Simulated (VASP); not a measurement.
Crystal: TmIr.

```
Ir Tm
1.0
     3.35300    0.00000    0.00000
     0.00000    3.35300    0.00000
     0.00000    0.00000    3.35300
Ir Tm
1 1
Direct
  0.00000 0.00000 0.00000
  0.50000 0.50000 0.50000
```

Base run:

| Quantity | Value |
| --- | --- |
| Program | VASP 6.6.1 |
| Functional | PBEsol |
| Potentials or basis | VASP PAW PBE potentials, release 64 (Ir, Tm) |
| Cutoff | 520 eV |
| k mesh | 6 × 6 × 6 |
| Occupations | fermi-dirac, width 0.05 eV |
| Spin | collinear spin, ferromagnetic start |
| Starting moments | [0.6, 2.0] μB |

Its results: pressure -2.0 GPa; net moment 1.46 μB per cell; site moments Ir -0.05; Tm +1.50 μB.

Q: The run is repeated on the same cell with these changes: functional from PBEsol to SCAN. What comes out?

A: Pressure -2.1 GPa; net moment 1.78 μB per cell; site moments Ir +0.03; Tm +1.72 μB.

Caveats: the magnetic or orbital state may not be the lowest; the PAW data sets were made with another functional, which shifts forces and pressure a little.

Wall times with 2 atoms in the input: PBEsol band structure, 3.1 min; SCAN band structure, 14 min. They ran on one MPI rank of Intel Xeon Platinum 8488C (Sapphire Rapids). Launch command: `mpirun -np 1 vasp_std > vasp.out`. Each time covers all that its run computed. The hosts were shared with other jobs, which can slow a run.
